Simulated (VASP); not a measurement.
Write the native input for VASP 6.6.1 that does the following.

```
Task                   : single point
Functional             : PBE
Potentials or basis    : VASP PAW PBE potentials, release 64 (Pb_d, Cl, F)
Cutoff                 : 520 eV
k mesh                 : 7 × 7 × 4
Occupations            : fermi-dirac, width 0.05 eV
Spin                   : no spin polarisation
Further INCAR settings : ALGO = Normal; EDIFF = 1e-07; NBANDS = 37
```

The structure of PbClF (Matlockite) lies in POSCAR:

```
PbClF
1.0
    4.1060000000      0.0000000000      0.0000000000
    0.0000000000      4.1060000000      0.0000000000
    0.0000000000      0.0000000000      7.2300000000
Pb Cl F
2 2 2
Direct
    0.5000000000      0.0000000000      0.8000000000
    0.0000000000      0.5000000000      0.2000000000
    0.5000000000      0.0000000000      0.3500000000
    0.0000000000      0.5000000000      0.6500000000
    0.5000000000      0.5000000000      0.0000000000
    0.0000000000      0.0000000000      0.0000000000
```

The input as run:

INCAR

```
SYSTEM = PbClF
PREC     = Accurate       ! precision mode
ENCUT    = 520            ! plane-wave cutoff, eV
EDIFF    = 1E-7           ! SCF threshold, eV
ISMEAR   = -1             ! smearing method
SIGMA    = 0.05           ! smearing width, eV
LREAL    = .FALSE.        ! projectors in reciprocal space
LASPH    = .TRUE.         ! aspherical terms in the spheres
NELM     = 100            ! most SCF steps
ALGO     = Normal         ! electronic algorithm
ISIF     = 2              ! what is computed and relaxed
LWAVE    = .FALSE.        ! write WAVECAR
LCHARG   = .TRUE.         ! write CHGCAR
GGA      = PE             ! functional
LELF     = .TRUE.         ! ELF
LVHAR    = .TRUE.       
NBANDS   = 37             ! bands
```

KPOINTS

```
Automatic mesh
0
G
  7 7 4
  0 0 0
```

Potentials or basis: VASP PAW PBE potentials, release 64 (Pb_d, Cl, F).

The run is started by

```console
$ cat potpaw_PBE.64/Pb_d/POTCAR potpaw_PBE.64/Cl/POTCAR potpaw_PBE.64/F/POTCAR > POTCAR
$ mpirun -np 1 vasp_std > vasp.out
```

Results of the run:

```
Pressure               : 2.8 GPa
Largest force          : 0.542 eV/Å
Band gap on the k mesh : 3.37 eV, direct
```

Caveat: spin-orbit coupling is left out, which as a rule narrows the gap of such compounds by several tenths of an eV; an odd mesh through Γ misses points on the zone boundary, where band edges often lie.

Run time: 2.7 min on 1 thread of AMD EPYC 7R13 Processor (Zen 3) (shared host), peak memory 0.25 GiB.
